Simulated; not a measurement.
Runs of the program on CuO (Tenorite). The structure is monoclinic, space group C2/c (No. 15). The conventional cell has a = 4.684 Å, b = 3.423 Å, c = 5.129 Å, α = 90.00°, β = 99.54°, γ = 90.00°. Cu (site symmetry -1) has 4 O at 1.95 to 1.96 Å as nearest neighbours. Around O (site symmetry 2) lie 4 Cu at 1.95 to 1.96 Å.

```tsv
task	level	cell	cutoff (eV)	basis error allowed	gap on the mesh (eV)	pressure (GPa)	V0 of scaled cells (Å³/atom)	B0 (GPa)	largest force (eV/Å)
equation of state	PBE	as given	-	0.001 eV/atom	-	-	10.47	(b)	-
single point	PBE	as given	439	0.001 eV/atom	none	5.7	-	-	0.26
single point	PBE	atoms moved at random, drawn with an rms of 0.05 Å	448	0.001 eV/atom	none	5.5	-	-	0.42
equation of state	PBEsol	as given	-	0.002 eV/atom	-	-	(a)	186	-
equation of state	LDA	as given	-	0.002 eV/atom	-	-	9.63	208	-
```

Alike in all rows: potentials or basis all-electron LAPW, scalar-relativistic; no spin polarisation; k mesh 10 × 10 × 5; smearing fermi-dirac 0.05 eV.

Q: Estimate the missing entries.

A: (a) 9.98; (b) 162.

Caveats: the run has no spin polarisation; the cell was scaled at fixed shape and fractional positions, which overstates the stiffness of a crystal with free parameters, most of all of layers and chains (some runs); semilocal functionals often make such compounds metallic where correlation or magnetic order opens a gap, which also shifts bond lengths (some runs).

A gap of «none» marks a metal or a gap under the smearing width.

Wall-clock times with 4 atoms in the input: PBE single point (2 runs), 57 s to 3.9 min each; LDA equation of state, 2.8 min; PBEsol equation of state, 5.2 min; PBE equation of state, 6.7 min. They ran on 2 threads of various Arm Neoverse and Intel Xeon processors. Each time covers all that its run computed. The hosts were shared, and the program was a development build.
